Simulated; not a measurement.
Si₁₆C₁₅: course of a relaxation

All numbers below come from DFT PBE, scalar-relativistic, plane waves, PAW. Run with 420 eV cutoff, 2×2×2 k-mesh, shifted by half a step, Gaussian smearing of 0.01 eV, collinear spin.

What was changed: C vacancy (site a), charge +3, atoms relaxed at the host's cell.

In a supercell of 31 atoms the defect feels its periodic images, and the cell reads as a metal on the mesh, so a level in the gap can't be told from a carrier in the bands.

Command:

```bash
dft run input.yaml --threads 4 --pin off --max-ram 10240MiB --backend cpu --events-out ev --progress --plain --runs-dir out
```

Input:

```yaml
crystal:
  lattice:
    - [4.3797259441, 4.3797259441, 4.3797259441]
    - [-4.3797259441, -4.3797259441, 4.3797259441]
    - [4.3797259441, -4.3797259441, -4.3797259441]
  atoms:
    - { symbol: Si, position: [0.25, 0.25, 0.7660471768], spin: 0.25 }
    - { symbol: Si, position: [0.5006633218, 0.0013942584, 0.7506633218] }
    - { symbol: Si, position: [0.25, 0.5160471768, 0.5], spin: 0.25 }
    - { symbol: Si, position: [0.5160471768, 0.25, 0.5], spin: 0.25 }
    - { symbol: Si, position: [0.7507309366, -0.0006633218, 0.5] }
    - { symbol: Si, position: [0.7492690634, 0.7492690634, 0.7486057416] }
    - { symbol: Si, position: [0.0013942584, 0.5006633218, 0.7506633218] }
    - { symbol: Si, position: [0.25, -0.0006633218, 0.0007309366] }
    - { symbol: Si, position: [0.25, 0.7507309366, 0.2493366782] }
    - { symbol: Si, position: [0.5006633218, 0.5006633218, 0.2513942584] }
    - { symbol: Si, position: [0.7507309366, 0.25, 0.2493366782] }
    - { symbol: Si, position: [-0.0160471768, -0.0160471768, 0.2339528232], spin: 0.25 }
    - { symbol: Si, position: [-0.0006633218, 0.7507309366, 0.5] }
    - { symbol: Si, position: [0.4986057416, 0.7492690634, -0.0007309366] }
    - { symbol: Si, position: [0.7492690634, 0.4986057416, -0.0007309366] }
    - { symbol: Si, position: [-0.0006633218, 0.25, 0.0007309366] }
    - { symbol: C, position: [0.4980694848, -0.0006933152, 0.5] }
    - { symbol: C, position: [0.25, 0.4980694848, 0.2493066848] }
    - { symbol: C, position: [0.4980694848, 0.25, 0.2493066848] }
    - { symbol: C, position: [0.7512372, 0.0019305152, 0.2519305152] }
    - { symbol: C, position: [0.75, 0.75, 0.5] }
    - { symbol: C, position: [-0.0006933152, 0.4980694848, 0.5] }
    - { symbol: C, position: [0.25, 0.9993066848, 0.7480694848] }
    - { symbol: C, position: [0.25, 0.75, 0.0] }
    - { symbol: C, position: [0.5006933152, 0.5006933152, -0.0012372] }
    - { symbol: C, position: [0.75, 0.25, 0.0] }
    - { symbol: C, position: [0.0019305152, 0.0019305152, 0.0012372] }
    - { symbol: C, position: [0.0019305152, 0.7512372, 0.2519305152] }
    - { symbol: C, position: [0.5006933152, 0.7487628, 0.7506933152] }
    - { symbol: C, position: [0.7487628, 0.5006933152, 0.7506933152] }
    - { symbol: C, position: [-0.0006933152, 0.25, 0.7480694848] }
  host:
    lattice:
      - [0.0, 2.189862972, 2.189862972]
      - [2.189862972, 0.0, 2.189862972]
      - [2.189862972, 2.189862972, 0.0]
    atoms:
      - { symbol: Si, position: [0.25, 0.25, 0.25] }
      - { symbol: C, position: [0.0, 0.0, 0.0] }
total_charge: 3
basis:
  ecutwfc: 420
  xc_grid: 2
kpoints:
  mp_grid: { grid: [2, 2, 2], shift: [0.5, 0.5, 0.5] }
hamiltonian:
  xc: pbe
scf:
  occupations: { method: gaussian, width: 0.01 }
output:
  forces: true
  stress: false
  eigenvalues: true
  populations: true
  charged_corrections:
    defect_position: [0.25, 0.25, 0.5]
    epsilon: [[10.3878, 0.0, 0.0], [0.0, 10.3878, 0.0], [0.0, 0.0, 10.3878]]
  write_density: true
  write_potential: true
  elf: true
  volumetric_format: npy
magnetization:
  spin_polarized: true
relax:
  adjacent_minimum: "off"
  f_tol: 0.025
  max_steps: 45
```

F is the free energy.

Steps:

| step | F − F(1) (eV) | largest force component (eV/Å) |
| --- | --- | --- |
| 1 | 0.0000 | 0.465 |
| 2 | -0.1927 | 0.231 |
| 3 | -0.2185 | 0.175 |
| 4 | -0.2419 | 0.010 |
| 5 | -0.2419 | 0.010 |

Relaxed structure:

```
CELL_PARAMETERS angstrom
4.37973 4.37973 4.37973
-4.37973 -4.37973 4.37973
4.37973 -4.37973 -4.37973
ATOMIC_POSITIONS crystal
Si 0.25000 0.25000 0.78175
Si 0.50132 0.00349 0.75132
Si 0.25000 0.53175 0.50000
Si 0.53175 0.25000 0.50000
Si 0.75217 0.99868 0.50000
Si 0.74783 0.74783 0.74651
Si 0.00349 0.50132 0.75132
Si 0.25000 0.99868 0.00217
Si 0.25000 0.75217 0.24868
Si 0.50132 0.50132 0.25349
Si 0.75217 0.25000 0.24868
Si 0.96825 0.96825 0.21825
Si 0.99868 0.75217 0.50000
Si 0.49651 0.74783 0.99783
Si 0.74783 0.49651 0.99783
Si 0.99868 0.25000 0.00217
C 0.49853 0.99853 0.50000
C 0.25000 0.49853 0.24853
C 0.49853 0.25000 0.24853
C 0.75000 0.00147 0.25147
C 0.75000 0.75000 0.50000
C 0.99853 0.49853 0.50000
C 0.25000 0.99853 0.74853
C 0.25000 0.75000 0.00000
C 0.50147 0.50147 0.00000
C 0.75000 0.25000 0.00000
C 0.00147 0.00147 0.00000
C 0.00147 0.75000 0.25147
C 0.50147 0.75000 0.75147
C 0.75000 0.50147 0.75147
C 0.99853 0.25000 0.74853
```

The run converged. It took 16 s on 4 threads of Intel(R) Xeon(R) 6975P-C (Granite Rapids) (shared host), peak memory 0.97 GiB.

The relaxation kept the symmetry at the defect while a level is partly filled, so a distortion that splits the level (Jahn–Teller) was held off and may lie lower. The cell is also small for a charged defect.